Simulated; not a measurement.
# CdO2 (P-3m1): notebook, part 2 of 2

**4. Band structure, PBEsol**

File input.yaml:

```yaml
crystal:
  lattice:
    - [3.4762295762, 0.0, 0.0]
    - [-1.7381147881, 3.0105031223, 0.0]
    - [0.0, 0.0, 4.148076]
  atoms:
    - { symbol: Cd, position: [0.0, 0.0, 0.0] }
    - { symbol: O, position: [0.3333333333, 0.6666666667, 0.244219] }
    - { symbol: O, position: [0.6666666667, 0.3333333333, 0.755781] }
hamiltonian:
  xc: pbesol
  pseudopotentials: { kind: paw }
kpoints:
  mp_grid: { grid: [9, 9, 7] }
  band_path:
    path:
      - [[0.0, 0.0, 0.0], [0.5, 0.0, 0.0], [0.3333333333, 0.3333333333, 0.0], [0.0, 0.0, 0.0], [0.0, 0.0, 0.5], [0.5, 0.0, 0.5], [0.3333333333, 0.3333333333, 0.5], [0.0, 0.0, 0.5]]
      - [[0.5, 0.0, 0.5], [0.5, 0.0, 0.0]]
      - [[0.3333333333, 0.3333333333, 0.0], [0.3333333333, 0.3333333333, 0.5]]
    npoints: 14
scf:
  occupations: { method: fermi_dirac, width: 0.05 }
  n_extra_bands: 7
output:
  forces: true
  stress: true
  eigenvalues: true
  fatbands: false
```

Potentials or basis: built-in PAW.

Run with:

```sh
$ dft run input.yaml --threads 2 --pin off --max-ram 5632MiB --backend cpu --events-out ev --progress --plain --runs-dir out
```

Output:

```text
Warning: RAYON_NUM_THREADS=2 ignored (pool sized by the plan → 2); use --threads N
scf.n_extra_bands = 7 over 16 filled bands (N_el = 32.0): the run solves 23 bands
Engine: dft, aarch64-unknown-linux-gnu
Pseudopotentials: kind: paw
Pseudopotential: Cd, paw, valence charge 20, recommended cutoff 420 eV (normal), Cd.paw
Pseudopotential: O, paw, valence charge 6, recommended cutoff 420 eV (normal), O.paw
Functional definition: PBEsol
  exchange = pbesol_x
  correlation = pbesol_c
Crystal: 3 atoms, lattice volume = 43.410 Å³
Basis set: ecut = 420 eV, 823 PW (Γ), exchange–correlation on 48×48×60 points (8 copies of the dense FFT grid, shifted against one another)
Bands: 23, of which v1, the nominal top of the filled ones, is band 16 counted from 1 (15 counted from 0)
Symmetry: 12 space group operations
Space group: P-3m1 (ITA 164), of the structure as read, at distance tolerance 3.5e-5 Å
k-points: 69 of 567
Non-local potential: Cd, projectors of the file, l = 0: 3, l = 1: 2, l = 2: 2, l = 3: 1
Non-local potential: O, projectors of the file, l = 0: 2, l = 1: 2, l = 2: 1
PAW form: soft (Blöchl's): semilocal exchange-correlation on the pseudo side does not see the compensation charge
PAW frozen core: Cd, regenerated for the run's functional, and the local potential with it (the file was generated under x = pbe(κ = 0.804, μ = 0.2195149727645171), c = pbe(β = 0.06672455060314922))
PAW frozen core: O, regenerated for the run's functional, and the local potential with it (the file was generated under x = pbe(κ = 0.804, μ = 0.2195149727645171), c = pbe(β = 0.06672455060314922))
PAW one-centre angular grid: Cd, 590 points (default); XC on 64 Gauss nodes
[... 22 lines left out ...]
Fermi energy:    6.236718 eV
--- Per-component energies (eV) ---
  E_band       = -517.135031
  E_kinetic    = 840.525709
  E_local      = -4241.316912  (includes V_loc(G=0)·N_el)
  E_nonlocal   = 134.803063
  E_hartree    = 1878.391410
  E_xc         = -316.315870
  E_vxc        = -401.511562  (∫ρ·V_xc dr)
  E_paw        = -4315.144413  (= ΣΔE_a)
  E_vpaw       = -606.420406  (= ΣTr[D̂ρ^β])
  E_aug_tail   = 0.004579  (compensation charges beyond the density's cutoff)
  E_ewald      = -3281.667676
  E_core_change = 0.412536  (= ΣΔE_core)
  E_smearing   = -0.040087  (= −TS)
  E_closure    = -0.000000  (closes the sum)
  Σ components = -9300.347663   (vs F -9300.347663, Δ=0.00e0)
--- Forces (eV/Å), atoms counted from 1 ---
  atom   1  Cd    -0.00000000     0.00000000     0.00000000
  atom   2  O     -0.00000000    -0.00000000    -0.31618860
  atom   3  O      0.00000000     0.00000000     0.31618860
  max |Σ_I F_I| component: 4.63e-18 eV/Å
--- Stress (GPa, compression-positive) ---
      -11.257046       0.000000      -0.000000
        0.000000     -11.257046      -0.000000
       -0.000000      -0.000000      -9.230842
  P = ⅓ Tr σ = -10.5816 GPa (-105.816 kbar)
--- Band table (eV; the first three rows and the last of 69) ---
  k-point 0: bands = ["-94.1672", "-55.2605", "-55.2480", "-55.2480", "-10.8587", "-9.4251", "-0.9979", "-0.9979", "-0.6300", "-0.0172", "-0.0172", "4.0520", "5.2844", "5.2844", "6.1754", "6.1754", "6.2693", "9.4514", "14.5995", "19.7488", "19.7488", "20.7542", "24.4631"]
  k-point 1: bands = ["-94.1672", "-55.2605", "-55.2480", "-55.2480", "-10.8071", "-9.4891", "-0.9948", "-0.9948", "-0.5777", "-0.0212", "-0.0212", "4.0717", "5.2340", "5.2340", "5.9639", "6.2346", "6.2346", "9.8277", "14.4302", "19.7688", "19.7688", "20.8356", "24.5482"]
  k-point 2: bands = ["-94.1672", "-55.2606", "-55.2480", "-55.2480", "-10.6685", "-9.6552", "-0.9879", "-0.9879", "-0.4556", "-0.0298", "-0.0298", "4.1532", "5.1373", "5.1373", "5.3548", "6.3519", "6.3519", "10.6541", "13.8982", "19.8285", "19.8285", "21.3327", "24.2484"]
  k-point 68: bands = ["-94.1668", "-55.2598", "-55.2530", "-55.2530", "-9.9781", "-9.9781", "-0.4093", "-0.4093", "0.0385", "0.0385", "0.0447", "2.8197", "3.7018", "3.7018", "4.1869", "6.5487", "6.5487", "14.1660", "15.4813", "17.6959", "17.6959", "20.4270", "20.4270"]
```

bands.tsv:

```text
# k_distance	band_0	band_1	band_2	band_3	band_4	band_5	band_6	band_7	band_8	band_9	band_10	band_11	band_12	band_13	band_14	band_15	band_16	band_17	band_18	band_19	band_20	band_21	band_22
# fermi_ev = 6.236718
# lock_threshold_ev = 1e-6
[... 145 lines left out ...]
7.865921	-100.403523	-61.496514	-61.489740	-61.489740	-16.214788	-16.214788	-6.646021	-6.646021	-6.198258	-6.198258	-6.192056	-3.417012	-2.534909	-2.534909	-2.049843	0.311973	0.311973	7.929292	9.244555	11.459179	11.459179	14.190325	14.190325
7.920018	-100.403523	-61.496524	-61.489741	-61.489741	-16.214172	-16.214172	-6.647543	-6.647543	-6.197524	-6.197524	-6.189019	-3.374511	-2.555776	-2.555776	-2.099791	0.337442	0.337442	7.967769	9.149863	11.506588	11.506588	14.111884	14.111884
7.974115	-100.403523	-61.496531	-61.489742	-61.489742	-16.213964	-16.213964	-6.648070	-6.648070	-6.197287	-6.197287	-6.187998	-3.359340	-2.562794	-2.562794	-2.117524	0.345825	0.345825	7.981987	9.116849	11.523213	11.523213	14.084880	14.084880
```

Run time: 3.8 s. Hardware: 2 threads of Arm Neoverse V1, shared host; peak memory 0.34 GiB.

What came out:

```yaml
Free_energy: -9300.3477 eV
Pressure: -10.6 GPa
Largest_force: 0.316 eV/Å
Band_gap_on_the_k_mesh: none (metal or under the smearing width)
```

Forces in eV/Å, atoms in the order of the input:
```
Cd   0.000  0.000  0.000
O    0.000  0.000 -0.316
O    0.000  0.000  0.316
```

Levels at the corners of the path, in eV from the Fermi level:
```
point  band 13  band 14  band 15  band 16  band 17  band 18  band 19  band 20
    Γ    -0.95    -0.95    -0.06    -0.06     0.03     3.21     8.36    13.51
    M    -2.33    -2.28    -1.54    -0.16     0.37     7.18     8.90    12.68
    K    -1.74    -1.74    -1.22    -0.60    -0.60     7.47    10.65    10.65
    Γ    -0.95    -0.95    -0.06    -0.06     0.03     3.21     8.36    13.51
    A    -1.56    -1.17    -1.17     0.21     0.21     5.46     6.76    13.67
    L    -3.29    -1.88    -0.60    -0.11    -0.09     7.39     8.22    10.78
    H    -2.56    -2.56    -2.12     0.35     0.35     7.98     9.12    11.52
    A    -1.56    -1.17    -1.17     0.21     0.21     5.46     6.76    13.67
    L    -3.29    -1.88    -0.60    -0.11    -0.09     7.39     8.22    10.78
    M    -2.33    -2.28    -1.54    -0.16     0.37     7.18     8.90    12.68
    K    -1.74    -1.74    -1.22    -0.60    -0.60     7.47    10.65    10.65
    H    -2.56    -2.56    -2.12     0.35     0.35     7.98     9.12    11.52
```

Caveat: the pressure holds a Pulay correction of +0.6 GPa for the finite cutoff; the PAW data sets come from PBE, with cores solved anew for the run's functional, which leaves a small shift of forces and pressure.

**5. Band structure, PBEsol, spin-orbit coupling, no magnetisation**

Changes to input.yaml since step 4:

```diff
@@ -11,5 +11,8 @@
   xc: pbesol
-  pseudopotentials: { kind: paw }
+  pseudopotentials: { kind: paw_fr }
+magnetization:
+  noncollinear: true
+  spin_orbit: true
 kpoints:
-  mp_grid: { grid: [9, 9, 7] }
+  mp_grid: { grid: [7, 7, 5] }
   band_path:
@@ -27,2 +30,2 @@
   eigenvalues: true
-  fatbands: false
+  fatbands: true
```

Run with:

```sh
$ dft run input.yaml --threads 2 --pin off --max-ram 5632MiB --backend cpu --events-out ev --progress --plain --runs-dir out
```

It took 34 s on 2 threads of Arm Neoverse V1, shared host; peak memory 0.47 GiB.

The run converged. Its results:

```
Free energy            : -9302.9929 eV
Pressure               : -10.6 GPa
Largest force          : 0.320 eV/Å
Band gap on the k mesh : none (metal or under the smearing width)
```

Forces on the atoms (eV/Å):
```
Cd   0.000  0.000  0.000
O    0.000  0.000 -0.320
O    0.000  0.000  0.320
```

Stress tensor (GPa, compression positive):
```
-11.36   0.00   0.00
  0.00 -11.36   0.00
  0.00   0.00  -9.15
```

Levels at the corners of the path, in eV from the Fermi level:
```csv
point,band 30,band 31,band 32,band 33,band 34,band 35
Γ,-0.09,-0.02,-0.02,0.03,0.03,3.21
M,-1.54,-0.16,-0.16,0.38,0.38,7.18
K,-1.22,-0.61,-0.61,-0.59,-0.59,7.47
Γ,-0.09,-0.02,-0.02,0.03,0.03,3.21
A,-1.15,0.19,0.19,0.25,0.25,5.46
L,-0.60,-0.12,-0.12,-0.07,-0.07,7.39
H,-2.11,0.34,0.34,0.36,0.36,7.98
A,-1.15,0.19,0.19,0.25,0.25,5.46
L,-0.60,-0.12,-0.12,-0.07,-0.07,7.39
M,-1.54,-0.16,-0.16,0.38,0.38,7.18
K,-1.22,-0.61,-0.61,-0.59,-0.59,7.47
H,-2.11,0.34,0.34,0.36,0.36,7.98
```

Caveat: the pressure holds a Pulay correction of +0.6 GPa for the finite cutoff; the PAW data sets come from PBE, with cores solved anew for the run's functional, which leaves a small shift of forces and pressure.

**6. Band structure, RPBE**

Changes to input.yaml since step 5:

```diff
@@ -10,9 +10,6 @@
 hamiltonian:
-  xc: pbesol
-  pseudopotentials: { kind: paw_fr }
-magnetization:
-  noncollinear: true
-  spin_orbit: true
+  xc: rpbe
+  pseudopotentials: { kind: paw }
 kpoints:
-  mp_grid: { grid: [7, 7, 5] }
+  mp_grid: { grid: [9, 9, 7] }
   band_path:
@@ -30,2 +27,2 @@
   eigenvalues: true
-  fatbands: true
+  fatbands: false
```

Potentials or basis: built-in PAW.

Run with:

```sh
$ dft run input.yaml --threads 2 --pin off --max-ram 5632MiB --backend cpu --events-out ev --progress --plain --runs-dir out
```

Output:

```text
Warning: RAYON_NUM_THREADS=2 ignored (pool sized by the plan → 2); use --threads N
scf.n_extra_bands = 7 over 16 filled bands (N_el = 32.0): the run solves 23 bands
Engine: dft, aarch64-unknown-linux-gnu
Pseudopotentials: kind: paw
Pseudopotential: Cd, paw, valence charge 20, recommended cutoff 420 eV (normal), Cd.paw
Pseudopotential: O, paw, valence charge 6, recommended cutoff 420 eV (normal), O.paw
Functional definition: RPBE
  parameter kappa = 0.804
  parameter beta = 0.06672455060314922
  exchange = rpbe_x(kappa = kappa, mu = beta*pi^2/3)
  correlation = pbe_c(beta = beta)
Crystal: 3 atoms, lattice volume = 43.410 Å³
[... 49 lines left out ...]
  Σ components = -9395.948704   (vs F -9395.948704, Δ=0.00e0)
--- Forces (eV/Å), atoms counted from 1 ---
  atom   1  Cd    -0.00000000     0.00000000     0.00000000
  atom   2  O      0.00000000    -0.00000000     0.02016356
  atom   3  O      0.00000000     0.00000000    -0.02016356
  max |Σ_I F_I| component: 5.26e-31 eV/Å
--- Stress (GPa, compression-positive) ---
       -1.335528       0.000000      -0.000000
        0.000000      -1.335528      -0.000000
       -0.000000      -0.000000      -1.833909
  P = ⅓ Tr σ = -1.5017 GPa (-15.017 kbar)
--- Band table (eV; the first three rows and the last of 69) ---
  k-point 0: bands = ["-94.0235", "-55.0961", "-55.0773", "-55.0773", "-10.7046", "-9.3421", "-0.7086", "-0.7086", "-0.3588", "0.2229", "0.2229", "4.3796", "5.6048", "5.6048", "6.4676", "6.4676", "6.5659", "10.0410", "15.3019", "20.3832", "20.3832", "21.4933", "25.2256"]
  k-point 1: bands = ["-94.0235", "-55.0962", "-55.0773", "-55.0773", "-10.6552", "-9.4026", "-0.7056", "-0.7056", "-0.3110", "0.2193", "0.2193", "4.4032", "5.5549", "5.5549", "6.2845", "6.5259", "6.5259", "10.3956", "15.1157", "20.4013", "20.4013", "21.5925", "25.3118"]
  k-point 2: bands = ["-94.0235", "-55.0963", "-55.0773", "-55.0773", "-10.5224", "-9.5600", "-0.6991", "-0.6991", "-0.1998", "0.2113", "0.2113", "4.4938", "5.4594", "5.4594", "5.7066", "6.6407", "6.6407", "11.1938", "14.5556", "20.4557", "20.4557", "22.1214", "24.9189"]
  k-point 68: bands = ["-94.0232", "-55.0955", "-55.0822", "-55.0822", "-9.8720", "-9.8720", "-0.1378", "-0.1378", "0.2755", "0.2925", "0.2925", "3.2186", "4.0589", "4.0589", "4.5603", "6.8393", "6.8393", "14.6608", "16.1809", "18.3222", "18.3222", "21.1841", "21.1841"]
```

It took 3.9 s on 2 threads of Arm Neoverse V1, shared host; peak memory 0.34 GiB.

What came out:

```yaml
Free_energy: -9395.9487 eV
Pressure: -1.5 GPa
Largest_force: 0.020 eV/Å
Band_gap_on_the_k_mesh: none (metal or under the smearing width)
```

Forces on the atoms (eV/Å):
```
Cd   0.000  0.000  0.000
O    0.000  0.000  0.020
O    0.000  0.000 -0.020
```

Levels at the corners of the path, in eV from the Fermi level:
| point | band 13 | band 14 | band 15 | band 16 | band 17 | band 18 | band 19 | band 20 |
| --- | --- | --- | --- | --- | --- | --- | --- | --- |
| Γ | -0.93 | -0.93 | -0.07 | -0.07 | 0.03 | 3.51 | 8.77 | 13.85 |
| M | -2.27 | -2.22 | -1.49 | -0.16 | 0.36 | 7.40 | 9.27 | 13.04 |
| K | -1.71 | -1.71 | -1.19 | -0.58 | -0.58 | 7.69 | 11.02 | 11.02 |
| Γ | -0.93 | -0.93 | -0.07 | -0.07 | 0.03 | 3.51 | 8.77 | 13.85 |
| A | -1.48 | -1.15 | -1.15 | 0.20 | 0.20 | 5.66 | 7.14 | 13.99 |
| L | -3.21 | -1.83 | -0.58 | -0.10 | -0.08 | 7.60 | 8.62 | 11.13 |
| H | -2.50 | -2.50 | -2.04 | 0.34 | 0.34 | 8.17 | 9.53 | 11.85 |
| A | -1.48 | -1.15 | -1.15 | 0.20 | 0.20 | 5.66 | 7.14 | 13.99 |
| L | -3.21 | -1.83 | -0.58 | -0.10 | -0.08 | 7.60 | 8.62 | 11.13 |
| M | -2.27 | -2.22 | -1.49 | -0.16 | 0.36 | 7.40 | 9.27 | 13.04 |
| K | -1.71 | -1.71 | -1.19 | -0.58 | -0.58 | 7.69 | 11.02 | 11.02 |
| H | -2.50 | -2.50 | -2.04 | 0.34 | 0.34 | 8.17 | 9.53 | 11.85 |

Caveat: the pressure holds a Pulay correction of +0.5 GPa for the finite cutoff; the PAW data sets come from PBE, with cores solved anew for the run's functional, which leaves a small shift of forces and pressure.

**7. The runs side by side**

```tsv
task	level	spin	k mesh	points for each segment of the path	gap on the mesh (eV)	pressure (GPa)	largest force (eV/Å)
phonons	LDA	off	7 × 7 × 5	-	none	-	-
band structure	LDA	SOC, no magnetisation	7 × 7 × 5	14	none	-15.0	0.50
band structure	PBEsol	off	9 × 9 × 7	14	none	-10.6	0.32
band structure	PBEsol	SOC, no magnetisation	7 × 7 × 5	14	none	-10.6	0.32
band structure	RPBE	off	9 × 9 × 7	14	none	-1.5	0.02
```

Alike in all rows: potentials or basis built-in PAW; cell as given; cutoff (eV) 420; smearing fermi-dirac 0.05 eV.

Every run on the cell as given and a fine mesh finds a metal. The pressure there spans -15.0 GPa (LDA) to -1.5 GPa (RPBE); a positive pressure means that this level wants a larger cell, a negative one a smaller.

Caveats: the PAW data sets come from PBE, with cores solved anew for the run's functional, which leaves a small shift of forces and pressure; some modes are imaginary (some runs).

Total energies depend on the potentials used, so only differences within one code and one set of settings carry meaning.
